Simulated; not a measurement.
Ga2O3:

```xyz
10
Lattice="2.5879 1.4655 4.3652 -2.3592 1.5419 4.2134 0.1805 -3.3804 4.4091" Properties=species:S:1:pos:R:3 pbc="T T T"
Ga    0.0309   -0.1426    4.5307
Ga    0.0656   -0.0339    1.8673
Ga    0.2201   -0.1871    8.3629
Ga    0.3181   -0.3293   11.0919
O    -0.7770    1.4584    7.5681
O    -0.4914   -1.9835    7.6013
O     1.9957   -0.0728    7.6518
O     1.2031   -1.8266    5.4588
O     0.9167    1.4940    5.4508
O    -1.4356   -0.2417    5.3545
```

Base run:

```yaml
Program: an electronic-structure code
Functional: BLYP
Potentials_or_basis: built-in PAW
Cutoff: 420 eV
Density_cutoff: 1680 eV
k_mesh: 7 × 7 × 6
Occupations: fermi-dirac, width 0.05 eV
Spin: no spin polarisation
```

Its results: band gap on the k mesh 1.51 eV, indirect (least direct gap 1.55 eV); pressure 4.7 GPa; largest force 4.973 eV/Å.

Problem. After a change of settings the same cell gave: band gap on the k mesh 1.38 eV, indirect (least direct gap 1.44 eV); pressure -7.4 GPa; largest force 4.795 eV/Å. Which change was it?
A. functional from BLYP to LDA
B. functional from BLYP to r2SCAN; cutoff from 420 eV to 500 eV; density cutoff from 1680 eV to 2000 eV
C. functional from BLYP to PBEsol

Solution. C.

PBEsol binds more tightly than BLYP, so the same cell stands under less pressure.

Caveats: the PAW data sets come from PBE, with cores solved anew for the run's functional, which leaves a small shift of forces and pressure; the potentials were made for another functional, which shifts forces and pressure (some runs); forces of over 1 eV/Å show positions far from the minimum, so gaps and moduli don't describe the material at rest (some runs).

Not every run made on this cell is shown here.

Wall times with 10 atoms in the input: PBEsol band structure, 52 s; BLYP band structure, 56 s; LDA band structure, 56 s; r2SCAN band structure, 80 s. They ran on 4 threads of Arm Neoverse V1. Launch command: `dft run input.yaml --threads 4 --pin off --max-ram 11264MiB --backend cpu --events-out ev --progress --plain --runs-dir out`. This isn't a like-for-like benchmark. The hosts were shared with other jobs. The program was a development build.
